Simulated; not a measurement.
Level of theory: DFT PBE, scalar-relativistic, plane waves, PAW. Cutoff 420 eV, Γ-centred meshes of about 0.25 Å⁻¹ or finer for metals and 0.3 Å⁻¹ for insulators (2π included), Gaussian smearing. No spin polarisation. Cell and atoms relax within the symmetry of the start, first on a coarse mesh.

One candidate of a structure search for Ba₂Bi₃ was built on the sites of a database cell of La2O3 (P-3m1), with a guessed size:

```yaml
crystal:
  lattice:
    - [4.84790, 0.00000, 0.00000]
    - [-2.42395, 4.19840, 0.00000]
    - [0.00000, 0.00000, 7.53798]
  atoms:
    - { symbol: Ba, position: [0.66667, 0.33333, 0.75376] }
    - { symbol: Ba, position: [0.33333, 0.66667, 0.24624] }
    - { symbol: Bi, position: [0.66667, 0.33333, 0.35411] }
    - { symbol: Bi, position: [0.33333, 0.66667, 0.64589] }
    - { symbol: Bi, position: [0.00000, 0.00000, 0.00000] }
```

Q: What does it relax into?

A: It goes from P-3m1 at 30.7 Å³/atom to P-3m1 at 46.2 Å³/atom. Conventional cell: a = 5.114 Å, c = 10.196 Å. Around Ba lie 3 Bi at 3.50 Å and 4 Bi at 3.80–3.97 Å; Bi on a site of symmetry 3m is surrounded by 3 Bi at 3.17 Å and 4 Ba at 3.80–3.97 Å; Bi on a site of symmetry -3m has 6 Ba at 3.50 Å.

```cif
data_structure
_symmetry_space_group_name_H-M 'P 1'
_symmetry_Int_Tables_number 1
_cell_length_a 5.1138
_cell_length_b 5.1138
_cell_length_c 10.1959
_cell_angle_alpha 90.000
_cell_angle_beta 90.000
_cell_angle_gamma 120.000
_cell_volume 230.91
loop_
_atom_site_label
_atom_site_type_symbol
_atom_site_fract_x
_atom_site_fract_y
_atom_site_fract_z
_atom_site_occupancy
Ba1 Ba 0.66667 0.33333 0.81638 1
Ba2 Ba 0.33333 0.66667 0.18362 1
Bi1 Bi 0.66667 0.33333 0.44373 1
Bi2 Bi 0.33333 0.66667 0.55627 1
Bi3 Bi 0.00000 0.00000 0.00000 1
```

Q: How far does this end lie above the lowest Ba₂Bi₃ cell of the search, and what is that cell?

A: It lies 140 meV/atom above the lowest cell, into which a measured cell (COD) also relaxes. Space group Immm (No. 71), orthorhombic, a = 4.889 Å, b = 7.922 Å, c = 10.265 Å. Around Ba lie 8 Bi at 3.69–3.76 Å, 7 Ba at 4.56–4.89 Å and 2 Bi at 4.57 Å; around Bi on a site of symmetry m2m lie 3 Bi at 3.26–3.38 Å and 6 Ba at 3.69–3.72 Å; Bi on a site of symmetry mmm is surrounded by 4 Bi at 3.38 Å and 4 Ba at 3.76 Å. Counting all near atoms (those within 1.25 times the shortest distance at each site; a plus sign parts nearer from farther groups; a slash parts the counts of unlike sites), the guess's end has Ba 7, Bi 3+1/6 and the lowest cell has Ba 8+3, Bi 4+4/9. The lowest cell has 39.8 Å³/atom and no gap on its mesh; the guess's end has none either.

These runs have no spin–orbit coupling, which can matter for Bi. The guess's end is held by its symmetry and can be a saddle point. Forms with larger cells weren't tried and may lie lower. Some types were kept out of the candidates beforehand, so the set may lack a known form.

Time and hardware: 5 of the runs behind this (PBE cell relaxation; inputs of 5 atoms) took 57 s to 5.5 min of wall time each (median 2.8 min), on one thread of Intel Xeon at 2.7 GHz. Launch command: `dft run input.yaml --threads 1 --pin off --max-ram 2560MiB --backend cpu --events-out ev --progress --plain --runs-dir out`. The hosts were shared, and the program was a development build.
